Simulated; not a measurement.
**BaMoO₃: what changed settings do**

All trials start from this input:

```yaml
crystal:
  lattice:
    - [4.04839936, 0.0, 0.0]
    - [0.0, 4.04839936, 0.0]
    - [0.0, 0.0, 4.04839936]
  atoms:
    - { symbol: Ba, position: [0.5, 0.5, 0.5] }
    - { symbol: Mo, position: [0.0, 0.0, 0.0], spin: 1.0 }
    - { symbol: O, position: [0.0, 0.5, 0.0] }
    - { symbol: O, position: [0.0, 0.0, 0.5] }
    - { symbol: O, position: [0.5, 0.0, 0.0] }
basis:
  ecutwfc: 420
kpoints:
  mp_grid: { grid: [4, 4, 4] }
hamiltonian:
  xc: pbe
scf:
  occupations: { method: gaussian, width: 0.1 }
  lower_state_search: "off"
output:
  forces: true
  stress: true
  eigenvalues: true
  populations: true
magnetization:
  spin_polarized: true
```

Command:

```bash
dft run input.yaml --threads 1 --pin off --max-ram 1331MiB --backend cpu --events-out ev --progress --plain --runs-dir out
```

The run converges in 16 SCF iterations on 10 irreducible k-points: pressure 1.76 GPa, no gap, cell moment 0.00 μB. It warns that the starting moments were lost.

The inputs are trials, many of them unsound on purpose. Their numbers show the effect of the settings and aren't properties of the material. Each trial's input is given as a difference from the reference's; energies are extrapolated to zero smearing where there is one, and pressure is positive in compression. Charged cells sit in a uniform background, and their pressures hang on that convention.

Trial 1:

```diff
 crystal:
   atoms:
-    - { symbol: Mo, position: [0.0, 0.0, 0.0], spin: 1.0 }
+    - { symbol: Mo, position: [0.0, 0.0, 0.0] }
 kpoints:
-  mp_grid: { grid: [4, 4, 4] }
+  mp_grid: { grid: [2, 2, 2] }
 scf:
-  lower_state_search: "off"
+  mixing: { ndim: 2 }
+  max_iter: 60
 output:
-  populations: true
-magnetization:
-  spin_polarized: true
```

How does this run end?

The run converges in 6 SCF iterations on 4 irreducible k-points: energy 7.04 meV per atom above the reference, pressure 1.45 GPa, no gap.

Trial 2:

```diff
 crystal:
   atoms:
-    - { symbol: Mo, position: [0.0, 0.0, 0.0], spin: 1.0 }
+    - { symbol: Mo, position: [0.0, 0.0, 0.0] }
 basis:
-  ecutwfc: 420
+  ecutwfc: 430
 kpoints:
-  mp_grid: { grid: [4, 4, 4] }
+  mp_grid: { grid: [1, 1, 1] }
 scf:
-  lower_state_search: "off"
+  convergence: { dr2_threshold: "1e-9 eV" }
 output:
-  populations: true
-magnetization:
-  spin_polarized: true
```

What does the program give?

The run converges in 17 SCF iterations on 1 irreducible k-point: energy 3.64 eV per atom above the reference, pressure 43.36 GPa, no gap. It warns that the SCF threshold is loose for the stress.

Trial 3:

```diff
 crystal:
   atoms:
-    - { symbol: Mo, position: [0.0, 0.0, 0.0], spin: 1.0 }
+    - { symbol: Mo, position: [0.0, 0.0, 0.0] }
+total_charge: -40
 basis:
-  ecutwfc: 420
+  ecutwfc: 380
 kpoints:
-  mp_grid: { grid: [4, 4, 4] }
+  mp_grid: { grid: [1, 1, 1] }
 hamiltonian:
-  xc: pbe
+  xc: lda
 scf:
-  lower_state_search: "off"
+  max_iter: 86
 output:
-  populations: true
-magnetization:
-  spin_polarized: true
```

What does the program give?

The run converges in 10 SCF iterations on 1 irreducible k-point: pressure 104 GPa (with the neutralising background of the charged cell), no gap. It warns that the cutoff lies under the recommended one, 420 eV for these potentials.

Wall-clock times with 5 atoms in the input: PBE single point (3 runs), 2.1 to 10 s each; LDA single point, 3 s. They ran on one thread (processor not recorded). The times give a sense of scale, and aren't a controlled comparison. The program was a development build.
